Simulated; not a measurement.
**Response of AgI to small distortions**

```xyz
2
Lattice="0.0000 3.0335 3.0335 3.0335 0.0000 3.0335 3.0335 3.0335 0.0000" Properties=species:S:1:pos:R:3 pbc="T T T"
Ag    0.0000    0.0000    0.0000
I     3.0335    3.0335    3.0335
```

Atom numbers follow the list: Ag1, I2.

The cell is COD entry 1509386, as deposited and not checked against the literature; nothing was relaxed.

Spin–orbit coupling is left out, though it moves levels of the heavy atoms by tenths of an eV or more.

All numbers below come from an electronic-structure code, DFT, PBEsol, all-electron LAPW, scalar-relativistic.

Sampling and basis: a Γ-centred 8×8×8 k mesh, Fermi–Dirac smearing of 0.02 eV, basis error target 0.25 meV/atom, no spin polarisation.

The unchanged cell is at -1.70 GPa.

x, y and z are the Cartesian axes of the cell as listed; fractional coordinates follow a strain, and an engineering shear is twice the off-diagonal strain component.

(1) One change gave: energy change +2 meV/atom; stress change (xx, yy, zz, yz, xz, xy) 0.01, 0.01, 0.01, -0.34, -0.34, -0.34 GPa, compression positive; gap on the k mesh 0.50 → 0.47 eV. Which change was it?
A. equal xy, yz and zx engineering shear strains of -3 %
B. equal xy, yz and zx engineering shear strains of +3 %
C. equal xy, yz and zx engineering shear strains of -2 %
D. equal xy, yz and zx engineering shear strains of +1 %
E. equal xy, yz and zx engineering shear strains of +2 %
F. equal xy, yz and zx engineering shear strains of -1 %

Answers

(1) B. For equal xy, yz and zx engineering shear strains of -3 %: energy change +2 meV/atom; stress change (xx, yy, zz, yz, xz, xy) 0.01, 0.01, 0.01, 0.32, 0.32, 0.32 GPa, compression positive; gap on the k mesh 0.50 → 0.48 eV. For equal xy, yz and zx engineering shear strains of -1 %: energy change under 1 meV/atom; stress change (xx, yy, zz, yz, xz, xy) 0.00, 0.00, 0.00, 0.11, 0.11, 0.11 GPa, compression positive; gap on the k mesh 0.50 → 0.49 eV. For equal xy, yz and zx engineering shear strains of +2 %: energy change +1 meV/atom; stress change (xx, yy, zz, yz, xz, xy) 0.00, 0.00, 0.00, -0.22, -0.22, -0.22 GPa, compression positive; gap on the k mesh 0.50 → 0.48 eV. For equal xy, yz and zx engineering shear strains of -2 %: energy change +1 meV/atom; stress change (xx, yy, zz, yz, xz, xy) 0.00, 0.00, 0.00, 0.21, 0.21, 0.21 GPa, compression positive; gap on the k mesh 0.50 → 0.48 eV. For equal xy, yz and zx engineering shear strains of +1 %: energy change under 1 meV/atom; stress change (xx, yy, zz, yz, xz, xy) 0.00, 0.00, 0.00, -0.11, -0.11, -0.11 GPa, compression positive; gap on the k mesh 0.50 → 0.49 eV.

Run times: 7 timed runs behind this (inputs of 2 atoms) took 18 to 23 s of wall time each (median 22 s), on one thread of Arm Neoverse V2 or Intel Xeon Platinum 8375C (Ice Lake). Launch command: `dft run input.yaml --threads 1 --pin off --max-ram 3072MiB --backend cpu --events-out ev --progress --plain --runs-dir out`. The hosts were shared, and the program was a development build.
